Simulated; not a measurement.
Working through a series of slab calculations of ZnSe, space group F-43m

Computed with the program's Python interface.

Notebook, run cell by cell (the value of a cell's last expression is shown):

In [1]:
```python
import dft as az
from ase import Atoms
from ase.build import surface
import numpy as np
from tabulate import tabulate
```

In [2]:
```python
SETTINGS = {
    "cutoff_ev": 120,
    "max_iterations": 95,
    "kmesh": (4, 4, 1),
}
```

In [3]:
```python
atoms = Atoms(
    ["Zn", "Se"],
    scaled_positions=[
        [0.0, 0.0, 0.0],
        [0.25, 0.25, 0.25],
    ],
    cell=[
        [0.0, 2.8338, 2.8338],
        [2.8338, 0.0, 2.8338],
        [2.8338, 2.8338, 0.0],
    ],
    pbc=True,
)
# Miller indices count the vectors of the cell as typed
rows = []
for value in [1, 2, 3, 4]:
    slab = surface(atoms, (1, 1, 0), value, vacuum=6.0)
    slab.pbc = True
    calc = (
        az.Crystal.from_ase(slab).calculation()
        .functional(az.Functional.PBESOL)
        .basis(SETTINGS["cutoff_ev"])
        .occupations(az.OccupationsMethod.FERMI_DIRAC)
        .scf(max_iterations=SETTINGS["max_iterations"])
        .kpoints(*SETTINGS["kmesh"])
        .electric_field(axis=3, dipole_correction=True)
    )
    r = calc.run().report
    face = r["work_function"]
    rows.append((value, len(slab), r["free_energy_ev"], face["dipole_moment_e_ang"], face.get("phi_plus_ev"), face.get("phi_minus_ev")))
```
```text
DeckWarning: basis.ecutwfc = 120 eV is below the records' recommended 420 eV, and the density's cutoff is lower with it unless basis.ecutrho_ratio is high enough to keep the records' density cutoff: compare with a run at a higher cutoff
DeckWarning: basis.ecutrho_ratio 4 (ecutrho = 480 eV, dense FFT grid 15×15×48): the grid does not resolve the core-correction charge of Zn (measure 2.09 e/Å^2.5), Se (0.22); warned from 0.08. The energy and each atom's force then go with where the atoms sit on the grid: on a 12-atom cubic HfO2 cell under PBE a rigid [...]
RunWarning: efield: at this solve's end the planar-averaged density reaches 6.38e-4 e/Å³ inside the ramp window [0.8755, 0.1245] (bound 1e-5 e/Å³); by the running means of the window's planes the mean density over a ramp is at most 5.54e-4 e/Å³, which is held to the bound (the quickstart, § The vacuum guard, A window [...]
DeckWarning: basis.ecutrho_ratio 4 (ecutrho = 480 eV, dense FFT grid 15×15×60): the grid does not resolve the core-correction charge of Zn (measure 1.70 e/Å^2.5), Se (0.21); warned from 0.08. The energy and each atom's force then go with where the atoms sit on the grid: on a 12-atom cubic HfO2 cell under PBE a rigid [...]
DeckWarning: basis.ecutrho_ratio 4 (ecutrho = 480 eV, dense FFT grid 15×15×72): the grid does not resolve the core-correction charge of Zn (measure 1.58 e/Å^2.5), Se (0.22); warned from 0.08. The energy and each atom's force then go with where the atoms sit on the grid: on a 12-atom cubic HfO2 cell under PBE a rigid [...]
DeckWarning: basis.ecutrho_ratio 4 (ecutrho = 480 eV, dense FFT grid 15×15×80): the grid does not resolve the core-correction charge of Zn (measure 1.82 e/Å^2.5), Se (0.21); warned from 0.08. The energy and each atom's force then go with where the atoms sit on the grid: on a 12-atom cubic HfO2 cell under PBE a rigid [...]
```

In [4]:
```python
print(tabulate(rows, headers=["layers", "atoms", "F (eV)", "dipole (e A)", "phi upper (eV)", "phi lower (eV)"], floatfmt=".4f", missingval="-"))
# the slope is the bulk energy, the intercept twice the surface energy
slope, intercept = np.polyfit([row[1] for row in rows[1:]], [row[2] for row in rows[1:]], 1)
area = np.linalg.norm(np.cross(slab.cell[0], slab.cell[1]))
print(f"bulk {slope:.4f} eV/atom, mean surface energy {intercept / (2 * area) * 16.02177:.3f} J/m^2")
```
```text
  layers    atoms       F (eV)    dipole (e A)    phi upper (eV)    phi lower (eV)
--------  -------  -----------  --------------  ----------------  ----------------
       1        2   -8578.3162         -0.1214            7.0097            5.6680
       2        4  -17160.1473         -0.1659            8.2830            6.4112
       3        6  -25742.5972         -0.1846            8.8190            6.7861
       4        8  -34327.3021         -0.1847            9.0062            6.9194
bulk -4291.7887 eV/atom, mean surface energy 3.683 J/m^2
```

Notes:
- The input holds a mistake (the plane-wave cutoff is far below what the potentials need), so what it prints is no property of ZnSe.
- The density doesn't vanish in the vacuum (a short gap or a low cutoff), which blurs the vacuum level.
- The starting cell is as deposited in a crystallographic database; the results hold for this polymorph, which needn't be the stable one.
- Warnings are shown shortened and without file and line.
- The slabs are thin, unrelaxed cuts of the structure as given, on a modest mesh, so the surface energy isn't converged; Miller indices refer to the cell as typed, and unlike faces give only a mean.
- Wall time of the script: 9 s on 1 thread of AMD EPYC 7B13 (Zen 3), on a shared host, peak memory 0.46 GiB.

(Lines on the test bed's own set-up are left out of the output.)
